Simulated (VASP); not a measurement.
The system is ZnAg.

```xyz
2
Lattice="3.1560 0.0000 0.0000 0.0000 3.1560 0.0000 0.0000 0.0000 3.1560" Properties=species:S:1:pos:R:3 pbc="T T T"
Zn    1.5780    1.5780    1.5780
Ag    0.0000    0.0000    0.0000
```

```yaml
Program: VASP 6.6.1
Task: relaxation of cell and atoms
Functional: LDA
Potentials_or_basis: VASP PAW LDA potentials, release 64 (Zn, Ag)
Cutoff: 600 eV
k_mesh: 7 × 7 × 7
Occupations: fermi-dirac, width 0.1 eV
Spin: no spin polarisation
```

At the start: pressure -8.0 GPa; volume 15.72 Å³/atom.

**Question.** How do energy, volume and symmetry change on relaxing?

**Answer.** Over 3 steps the energy falls by 30.0 meV/atom and the volume is 14.61 Å³/atom (-7.0 %); space group Pm-3m (No. 221, to 0.05 Å).

Step by step:
| step | energy change (eV) | largest force (eV/Å) | pressure (GPa) | volume (Å³) |
| --- | --- | --- | --- | --- |
| 1 | 0.0000 | 0.0000 | -8.03 | 31.43 |
| 2 | -0.0366 | 0.0000 | 6.37 | 27.99 |
| 3 | -0.0599 | 0.0000 | -0.07 | 29.22 |

Final structure:
```
CELL_PARAMETERS angstrom
3.08016 0.00000 0.00000
0.00000 3.08016 0.00000
0.00000 0.00000 3.08016
ATOMIC_POSITIONS crystal
Zn 0.50000 0.50000 0.50000
Ag 0.00000 0.00000 0.00000
```

Timing: the LDA cell relaxation behind this (2 atoms in its input) took 33 s (wall time) on one MPI rank of Intel Xeon Platinum 8259CL (Skylake/Cascade Lake). Launch command: `mpirun -np 1 vasp_std > vasp.out`. The host was shared with other jobs, which can slow a run.
